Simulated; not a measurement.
YS on a mismatched substrate

The calculation used DFT r2SCAN, scalar-relativistic, plane waves, PAW. (500 eV cutoff, 14×14×10 k-mesh, Gaussian smearing of 0.10 eV, no spin polarisation)

Starting point, cell and atoms relaxed:

```
Y S
1.0
     2.76310    2.76310    0.00000
    -2.76310    2.76310    0.00000
     0.00000    0.00000    5.52620
Y S
2 2
Direct
  0.50000 0.50000 0.00000
  0.00000 0.00000 0.50000
  0.00000 0.00000 0.00000
  0.50000 0.50000 0.50000
```

The a-b plane is strained alike in both directions, as on a substrate, while c and the atoms relax within the symmetry that the strain leaves. Stress is positive in compression; energies are free energies at the smearing used, per atom. In a metal the modulus and the response of c depend on the k mesh and the smearing, and in simple metals such as Al they can be off by tens of per cent.

```
strain (%) c (Å)  σ in plane (GPa)  ΔE (meV/atom)
      -4.5  5.5872             15.91          83.56
      -3.0  5.5675              9.58          35.06
      -1.5  5.5460              4.35           8.36
      +0.0  5.5262              0.04           0.00
      +1.5  5.5026             -3.50           7.05
      +3.0  5.4850             -6.45          27.21
      +4.5  5.4692             -8.87          58.51
```

Problem. Get the biaxial modulus twice, from the stresses and from the energies of the innermost pair.

Solution. From stress: M = −Δσ/Δε = (4.35 − (-3.50)) / 0.030 = 262 GPa. Two in-plane directions each store σε/2, so the energy density is Mε²: M = (mean ΔE)/(V ε²) = 7.71 meV / (21.095 Å³ × 0.015²) × 0.16022 GPa Å³/meV = 260 GPa. The two agree.

Problem. How well does Mε², with M from the stresses, predict the outermost points?

Solution. 69.7 meV predicted against 83.6 computed at -4.5 %; 69.7 meV predicted against 58.5 computed at +4.5 %. Compression costs more than stretching, the usual sign of bonds that stiffen as they shorten.

Problem. How does c respond, and up to what thickness can a film with 1 % or 2 % misfit stay coherent on a thick substrate?

Solution. c answers with ε_c = −0.26 ε. In an isotropic solid that ratio is 2ν/(1 − ν), so ν = r/(2 + r) = 0.12. A film of thickness h stores Mε²h per area, 26.2 mJ/m² per nm at 1 %. The Matthews–Blakeslee balance for pure edge misfit dislocations, h = b/(8πf(1 + ν)) × (ln(h/b) + 1), with b taken as the in-plane vector a = 3.91 Å, solved by iteration, gives 4.9 nm at f = 1 % and 1.7 nm at 2 %. This is an isotropic estimate in which the moduli cancel; the real Burgers vector, glide system, anisotropy and slow kinetics can shift it by a factor of a few, mostly upward.

Cost: 7 runs of about 28 core-minutes in all, on Arm Neoverse V1 (shared hosts).